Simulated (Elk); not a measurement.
Ge: equation of state with LDA

Ge:

```
Ge
1.0
     1.39715   -2.60052    0.00000
     1.39715    2.60052    0.00000
     0.00000    0.00000    2.69823
Ge
1
Direct
  0.50000 0.50000 0.00000
```

This isn't the form of Ge at room conditions, which is diamond.

```yaml
Program: Elk 11.2.3 (patched build)
Task: equation of state
Functional: LDA
Potentials_or_basis: APW+lo converged
rgkmax: 10
k_mesh: 11 × 11 × 10
Occupations: fermi-dirac, width 0.05 eV
Spin: no spin polarisation
```

The equilibrium volume is 18.02 Å³/atom (rough: see the caveat) and the bulk modulus at fixed shape and positions is 81 GPa (rough).

Energy against volume, from the lowest point:
```
volume (Å³/atom)  energy (meV/atom)
          18.431               0.00
          18.823               6.00
          19.215              15.37
          19.607              27.71
          19.999              42.69
          20.391              60.01
          20.783              79.40
```

All runs of the series together: 6.6 min on 2 threads of Arm Neoverse V2, with other jobs on the host.

Caveat: the minimum lies near or beyond the end of the volumes run; the cell was scaled at fixed shape and fractional positions, which overstates the stiffness of a crystal with free parameters, most of all of layers and chains.
